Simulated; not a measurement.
A plane-wave DFT run (scalar-relativistic PAW potentials unless the input names others): input and command.

```yaml
crystal:
  lattice:
    - [3.626, 0.0, 0.0]
    - [0.0, 3.626, 0.0]
    - [0.0, 0.0, 8.019]
  atoms:
    - { symbol: Zr, position: [0.0, 0.5, 0.276] }
    - { symbol: Zr, position: [0.5, 0.0, 0.724] }
    - { symbol: Ge, position: [0.0, 0.0, 0.0] }
    - { symbol: Ge, position: [0.5, 0.5, 0.0] }
    - { symbol: S, position: [0.0, 0.5, 0.622] }
    - { symbol: S, position: [0.5, 0.0, 0.378] }
basis:
  ecutwfc: 420
kpoints:
  mp_grid: { grid: [0, 10, 6] }
hamiltonian:
  xc: pbe
scf:
  occupations: { method: gaussian, width: 0.1 }
  max_iter: 80
output:
  forces: true
  eigenvalues: true
  stress: true
```

```bash
dft run input.yaml --threads 2 --pin off --max-ram 5120MiB --backend cpu --events-out ev --progress --plain --runs-dir out
```

What is wrong with this input?

The program refuses it, because of a mesh with a zero (kpoints.mp_grid.grid: [10, 10, 6] → [0, 10, 6]). With the sound run's settings it is accepted.

Abridged log:
```
Error: invalid value for `kpoints.mp_grid.grid`: each dimension must be in 1..=255
```